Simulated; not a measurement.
Crystal: TaN.

```
Ta N
1.0
     3.05000    0.00000    0.00000
    -1.52500    2.64138    0.00000
     0.00000    0.00000    4.94000
Ta N
2 2
Direct
  0.33333 0.66667 0.00000
  0.66667 0.33333 0.50000
  0.33333 0.66667 0.38500
  0.66667 0.33333 0.88500
```

- Program: an electronic-structure code
- Task: relaxation of cell and atoms
- Functional: r2SCAN
- Potentials or basis: built-in PAW
- Cutoff: 500 eV (not typed: the program's choice for these potentials)
- k mesh: 10 × 10 × 6
- Occupations: fermi-dirac, width 0.05 eV
- Spin: no spin polarisation

At the start: volume 9.95 Å³/atom.

Q: Where does the relaxation end?

A: It ends after 13 steps and the volume is 12.95 Å³/atom (+30.2 %); space group P6_3mc (No. 186, to 0.05 Å).

Step by step:
```csv
step,energy change (eV),largest force (eV/Å),volume (Å³)
1,0.0000,2.4655,39.80
2,-3.4489,1.7917,45.76
3,-4.5523,1.3578,49.42
4,-5.0601,0.6325,51.69
5,-5.3020,0.1111,52.59
6,-5.3534,0.1925,52.35
7,-5.3635,0.0547,51.72
8,-5.3636,0.0394,51.67
9,-5.3637,0.0012,51.71
10,-5.3990,0.0015,51.71
11,-5.4000,0.0019,51.79
12,-5.4000,0.0001,51.81
13,-5.4000,0.0001,51.81
```

Final structure:
```
CELL_PARAMETERS angstrom
3.13630 0.00000 0.00000
-1.56815 2.71612 0.00000
0.00000 0.00000 6.08153
ATOMIC_POSITIONS crystal
Ta 0.33333 0.66667 0.03105
Ta 0.66667 0.33333 0.53105
N 0.33333 0.66667 0.35395
N 0.66667 0.33333 0.85395
```

Caveat: the volume moved by over 15 %; the plane-wave basis is chosen anew once the cell has moved, so the energies of steps on either side of that aren't comparable; the PAW data sets come from PBE, with cores solved anew for the run's functional, which leaves a small shift of forces and pressure.

The r2SCAN cell relaxation behind this (4 atoms in its input) took 87 s on 2 threads of Arm Neoverse V1, with a peak memory of 0.5 GiB. Command: `dft run input.yaml --threads 2 --pin off --max-ram 5632MiB --backend cpu --events-out ev --progress --plain --runs-dir out`. The host was shared, and the program was a development build.
